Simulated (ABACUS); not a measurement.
## MgSe: equation of state with TPSS

MgSe:

```
CELL_PARAMETERS angstrom
0.00000 2.96893 2.96893
2.96893 0.00000 2.96893
2.96893 2.96893 0.00000
ATOMIC_POSITIONS crystal
Se 0.75000 0.75000 0.75000
Mg 0.00000 0.00000 0.00000
```

The cell comes from a database or a generator and needn't be the stable form of this composition.

```yaml
Program: ABACUS 3.10.1
Task: equation of state
Functional: TPSS
Potentials_or_basis: SG15 ONCV 1.2 PBE
Cutoff: 1184 eV
Density_cutoff: 4735 eV
Basis: plane waves
k_mesh: 6 × 6 × 6
Occupations: fermi-dirac, width 0.05 eV
Spin: no spin polarisation
```

```
Equilibrium volume : outside the volumes run
```

Energy against volume, from the lowest point:
| volume (Å³/atom) | energy (meV/atom) |
| --- | --- |
| 24.600 | 42.18 |
| 25.646 | 16.86 |
| 26.693 | 6.97 |
| 27.740 | 0.00 |

All runs of the series together: 2.8 min on 4 threads of Intel(R) Xeon(R) Platinum 8375C CPU @ 2.90GHz (Ice Lake), with other jobs on the host.

Caveat: the potentials were made for another functional, which shifts forces and pressure.
